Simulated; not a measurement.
**Li2S: distorted cells**

The calculation used DFT PBE, scalar-relativistic, plane waves, PAW.

Settings: cutoff 420 eV, Γ-centred mesh 8×8×8 on the computed 3-atom cell, Gaussian smearing of 0.02 eV; no spin polarisation.

Reference cell:

```xyz
3
Lattice="0.0000 2.8540 2.8540 2.8540 0.0000 2.8540 2.8540 2.8540 0.0000" Properties=species:S:1:pos:R:3 pbc="T T T"
Li    1.4270    1.4270    1.4270
Li    4.2810    4.2810    4.2810
S     0.0000    0.0000    0.0000
```

Each variant moves atoms of this cell by the vectors given, if any (Å), and then applies a symmetric strain (tensor components, Cartesian axes). The reference cell isn't relaxed at this level. Energies are per atom at zero smearing, counted from the lowest variant. Pressure is positive in compression.

1. strain (xx yy zz yz xz xy, %) -2.66 -2.66 -2.66 0.00 0.00 0.00
2. strain (xx yy zz yz xz xy, %) 1.89 1.89 1.89 0.00 0.00 0.00
3. strain (xx yy zz yz xz xy, %) 3.19 3.19 3.19 0.00 0.00 0.00
4. strain (xx yy zz yz xz xy, %) -3.19 -3.19 -3.19 0.00 0.00 0.00
5. strain (xx yy zz yz xz xy, %) -2.08 -2.08 -2.08 0.00 0.00 0.00
6. strain (xx yy zz yz xz xy, %) 1.58 1.58 1.58 0.00 0.00 0.00
7. strain (xx yy zz yz xz xy, %) -0.14 -0.14 -0.14 -6.00 6.00 6.00; moves: Li1 (-0.043, 0.043, 0.043); Li2 (-0.038, 0.038, 0.038); S3 (0.082, -0.082, -0.082)
8. no strain; moves: Li2 (0.142, -0.047, 0.006)

```csv
result,ΔE (meV/atom),P (GPa),largest force (eV/Å),gap on mesh (eV)
A,14.8,4.70,0.00,3.32
B,8.7,3.79,0.00,3.33
C,1.8,-2.09,0.00,3.42
D,0.0,-1.79,0.00,3.42
E,12.4,-3.23,0.00,3.44
F,166.8,4.63,2.34,3.19
G,5.5,0.18,0.40,3.28
H,3.3,2.83,0.00,3.35
```

(1) Which variant gave which result?

Answers

(1) A is 4, B is 1, C is 2, D is 6, E is 3, F is 7, G is 8, H is 5.

Time and hardware: 8 timed runs behind this (PBE single point; inputs of 3 atoms) took 2.1 to 29 s of wall time each (median 3.1 s), on one thread (processor not recorded). Launch command: `dft run input.yaml --threads 1 --pin off --max-ram 1331MiB --backend cpu --events-out ev --progress --plain --runs-dir out`. The program was a development build.
